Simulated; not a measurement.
The system is YN.

```
CELL_PARAMETERS angstrom
0.00000 2.64799 2.64799
2.64799 0.00000 2.64799
2.64799 2.64799 0.00000
ATOMIC_POSITIONS crystal
Y 0.00000 0.00000 0.00000
N 0.25000 0.25000 0.25000
```

The cell comes from a database or a generator and needn't be the stable form of this composition.

Program: an electronic-structure code. Alike in all runs: task single point; level HSE06 form with a typed share of exact exchange; potentials or basis built-in PAW; no spin polarisation; cell as given; k mesh 5 × 5 × 5; cutoff (eV) 420; smearing fermi-dirac 0.05 eV.

Question: Order these runs on this cell by their band gap on the k mesh, lowest first.
A. share of exact exchange 0.1
B. share of exact exchange 0.3
C. share of exact exchange 0.5
D. share of exact exchange 0.15
E. share of exact exchange 0.4

Answer: A (2.63 eV), D (2.83 eV), B (3.47 eV), E (3.91 eV), C (4.37 eV).

Caveats: odd divisions of the mesh miss points on the zone boundary, where band edges often lie, so the gap on the mesh can be too wide.

A k mesh can miss the band edges.

Cost: 5 timed runs behind this (inputs of 2 atoms) took 16 to 23 s of wall time each (median 16 s), on 2 threads of Intel Xeon at 2.7 GHz. Launch command: `dft run input.yaml --threads 2 --pin off --max-ram 5632MiB --backend cpu --events-out ev --progress --plain --runs-dir out`. The hosts were shared, and the program was a development build.
